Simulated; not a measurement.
# SCF questions for Yb

System: Yb, the coordinates of a database entry, unrelaxed (space group P6_3/mmc); the cell holds 2 atoms. Forces or pressure are large there, so the entry is far from the computed equilibrium and may be faulty or of a sample under other conditions. Source: COD entry 1522989; it may be a high-temperature, high-pressure or metastable form.

```
CELL_PARAMETERS angstrom
3.01500 0.00000 0.00000
-1.50750 2.61107 0.00000
0.00000 0.00000 4.82300
ATOMIC_POSITIONS crystal
Yb 0.33333 0.66667 0.25000
Yb 0.66667 0.33333 0.75000
```

Atoms are numbered from 1 in the order listed.

Level of theory: DFT, PBE, PAW, plane waves, scalar-relativistic.

```
Plane-wave cutoff : 420 eV
k-point mesh      : 12×12×7 (Γ-centred)
Occupations       : Fermi–Dirac smearing, 0.1 eV
Valence electrons : 48
Spin              : off
```

The starting density is a sum of atomic densities corrected by a trained network, so it is already close to self-consistency.

Spin–orbit coupling is left out, so orbital moments of the f shell are missing. A semilocal functional without U tends to delocalise d and f electrons. Spin is off, though the compound may be magnetic.

Default run: converged in 7 iterations, with no gap on the k-mesh. The search for lower states is off, and runs that name a mixer don't switch to direct minimisation.

Task: What happens with Anderson, β 1.0, history 4, no preconditioner (limit 100 iterations)?

Result: Converged in 8 iterations: the same free energy.

Task: What happens with linear mixing, β 0.4, Kerker (limit 100 iterations)?

Result: Not converged after 100 iterations. The run falls into a cycle of 2 steps and the residual stays around 5e+01 eV: the energy estimate swings by 29 eV, as each step overshoots and the next one undoes it.

Task: What happens with cutoff 60 eV (limit 100 iterations)?

Result: Converged in 8 iterations: free energy shifted by +2303466 meV/atom, so these numbers say nothing of the material, pressure -10792.3 GPa against 35.9.

Task: Change to direct minimisation (limit 150 iterations). Does it converge, and to what?

Result: Converged in 5 iterations: the same free energy.

Task: Rank these settings by the iterations they needed, fewest first.
A. default SCF settings
B. direct minimisation
C. Anderson, β 1.0, history 4, no preconditioner

Result: B (5), A (7), C (8).

Run times: 5 timed runs behind this (inputs of 2 atoms; 1 unconverged or failed) lasted 0.78 to 91 s of wall time each (median 4.2 s), on 2 threads of Arm Neoverse V1. Launch command: `dft run input.yaml --threads 2 --pin off --max-ram 5120MiB --backend cpu --events-out ev --progress --plain --runs-dir out`. The hosts were shared with other jobs. The program was a development build.
